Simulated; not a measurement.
Cr (Im-3m): ferro- and antiferromagnetic starts

The source of the geometry is a structure as deposited in COD, repeated to hold the magnetic orders; atoms and cell stay fixed.

The runs share r²SCAN, 10×10×10 k mesh, Fermi–Dirac smearing of 0.08 eV. PAW means the program on its default frozen-core files; LAPW is all-electron LAPW. Site moments are integrated in spheres about the atoms, whose radii differ between the methods.

The first input and its command:

```yaml
crystal:
  lattice:
    - [0.0, 2.8839, 0.0]
    - [0.0, 0.0, 2.8839]
    - [2.8839, 0.0, 0.0]
  atoms:
    - { symbol: Cr, position: [0.0, 0.0, 0.0], spin: 3.0 }
    - { symbol: Cr, position: [0.5, 0.5, 0.5], spin: 3.0 }
magnetization:
  spin_polarized: true
kpoints:
  mp_grid: { grid: [10, 10, 10] }
scf:
  occupations: { method: fermi_dirac, width: 0.08 }
  lower_state_search: "off"
hamiltonian:
  xc: r2scan
  pseudopotentials: { kind: paw }
output:
  forces: true
  stress: true
  eigenvalues: true
  populations: true
```

Command: `dft run input.yaml --threads 1 --pin off --max-ram 3072MiB --backend cpu --events-out ev --progress --plain --runs-dir out`

The input for «start Cr1↑ Cr2↓» by LAPW differs from it in these lines, output keys apart:

```diff
-    - { symbol: Cr, position: [0.5, 0.5, 0.5], spin: 3.0 }
+    - { symbol: Cr, position: [0.5, 0.5, 0.5], spin: -3.0 }
-  pseudopotentials: { kind: paw }
+  pseudopotentials: { kind: all_electron, lapw: { basis_error: 0.001 } }
```

Energies count from the run that starts all moments parallel. Patterns list the atoms that start with 0.5 μB or more.

| start | ΔF PAW (meV/atom) | ΔF LAPW (meV/atom) | largest moment, PAW (μB) | M, PAW (μB/cell) | order at the end, PAW | P, PAW (GPa) |
| --- | --- | --- | --- | --- | --- | --- |
| Cr1↑, Cr2↑ | 0.0 | 0.0 | 0.00 | 0.00 | moments lost | -14.0 |
| Cr1↑, Cr2↓ | -260.3 | -267.0 | 2.15 | 0.00 | kept | 9.8 |
| no spin polarisation | 0.0 | – | 0.00 | 0.00 | – | -14.0 |

The lowest of these ends as follows. Site moments (μB): Cr1 2.15, Cr2 -2.15. Cell moment 0.00 μB. Orders of other supercells weren't tried and can lie lower.

The PAW files were made with PBE; the program remakes their cores once for the run's functional and then keeps them frozen. This cell lies far from its zero-pressure volume, so the numbers describe the cell as given rather than the relaxed compound. The runs typed with the search for lower states off end where their start leads. r²SCAN is known to give itinerant transition metals moments and polarisation energies that are too large. The magnetic state is the one that this cell and start allow. It needn't be the compound's measured order, which may need a larger cell or be absent.

Cost: 5 timed runs behind this (inputs of 2 atoms) needed 5.6 to 83 s of wall time each (median 25 s), on one thread of Intel Xeon Platinum 8259CL (Skylake/Cascade Lake). The hosts were shared, and the program was a development build.
